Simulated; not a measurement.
NbAs under changes of volume

One of the cells (17.395 Å³/atom); the others are scaled copies at fixed shape and fractional positions:

```
Nb As
1.0
    -1.72585    1.72585    5.84000
     1.72585   -1.72585    5.84000
     1.72585    1.72585   -5.84000
Nb As
2 2
Direct
  0.50000 0.00000 0.50000
  0.75000 0.75000 0.00000
  0.91600 0.41600 0.50000
  0.16600 0.16600 0.00000
```

```yaml
Program: an electronic-structure code
Functional: r2SCAN
Potentials_or_basis: all-electron LAPW, scalar-relativistic
Cutoff: 247 eV (chosen from the basis error)
Basis_error_allowed: 0.002 eV/atom
k_mesh: 11 × 11 × 11
Occupations: fermi-dirac, width 0.05 eV
Spin: no spin polarisation
```

```tsv
volume (Å³/atom)	energy over the lowest point (meV/atom)	pressure (GPa)	largest force (eV/Å)
16.351	52.16	14.7	0.365
16.699	25.47	10.0	0.335
17.047	8.52	5.7	0.307
17.395	?	?	?
17.743	0.00	-1.5	0.255
18.091	6.75	-4.6	0.232
```

Question: What does the run at 17.395 Å³/atom give?

Answer: Energy over the lowest point 0.31 meV/atom; pressure 1.9 GPa; largest force 0.280 eV/Å.

Worked out: A Birch-Murnaghan fit of order 3 (a polynomial in V^(-2/3)) to the other rows has its minimum at 17.58 Å³/atom with B0 = V·E''(V) = 173 GPa and B' = 4.4 at fixed shape and positions, which overstates the stiffness. It gives 0.33 meV/atom at 17.395 Å³/atom, against the run's 0.31, and -dE/dV = 1.9 GPa, against 1.9.

Energies are extrapolated to zero smearing.

Time and hardware: 6 timed runs behind this (r2SCAN single point; inputs of 4 atoms) took 2.5 to 2.8 min of wall time each (median 2.6 min), on 2 threads of AMD EPYC 7R43 (Zen 3). Launch command: `dft run input.yaml --threads 2 --pin off --max-ram 6144MiB --backend cpu --events-out ev --progress --plain --runs-dir out`. The hosts were shared, and the program was a development build.
